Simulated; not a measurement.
**Zn$_{2}$SeS (R3m), generalised stacking fault**

These are results of DFT PBEsol, scalar-relativistic, plane waves, PAW, not measurements. Settings: plane waves to 420 eV, k-mesh 7×4×3 (Γ-centred), Gaussian smearing 0.05 eV. No spin polarisation. Energies are free energies at this smearing, counted from the undisturbed cell; pressure is positive in compression.

Reference structure (relaxed at this level; it needn't be the usual structure):

```xyz
12
Lattice="1.9420 -3.3636 0.0000 1.9420 -1.1212 -6.3506 9.7100 3.3636 0.0000" Properties=species:S:1:pos:R:3 pbc="T T T"
Zn    9.0172    1.3297   -6.2761
Zn    3.1912   -2.0339   -6.2761
Zn    7.0752   -2.0339   -6.2761
Zn   10.9592    0.2085   -3.2463
Zn    5.1332   -3.1552   -3.2463
Zn    7.0752    0.2085   -3.2463
Se   10.9592    0.2085   -0.8062
Se    3.1912    0.2085   -0.8062
Se    7.0752    0.2085   -0.8062
S     9.0172    1.3297   -3.9603
S     3.1912   -2.0339   -3.9603
S     7.0752   -2.0339   -3.9603
```

The cut lies on the cell's a–b face, a (0 1 -1) plane (indices in the standard cell, whose axes needn't be the Cartesian ones shown) of area 25.05 Å², between layers 1.26 Å apart. Vector c is tilted by f times 1·a + 0·b (length 3.884 Å) with the atoms' Cartesian places fixed: one unrelaxed fault a cell.

(f, γ (mJ/m²)): (0.0000, 0), (0.1000, 383), (0.2000, 1848), (0.4000, 9262)

By symmetry 0.6000 repeats 0.4000, 0.8000 repeats 0.2000 in energy, with the opposite slope along the path.

Cost: 4 runs of about 6.3 core-minutes in all, on AMD EPYC 7B13 (Zen 3) (shared hosts).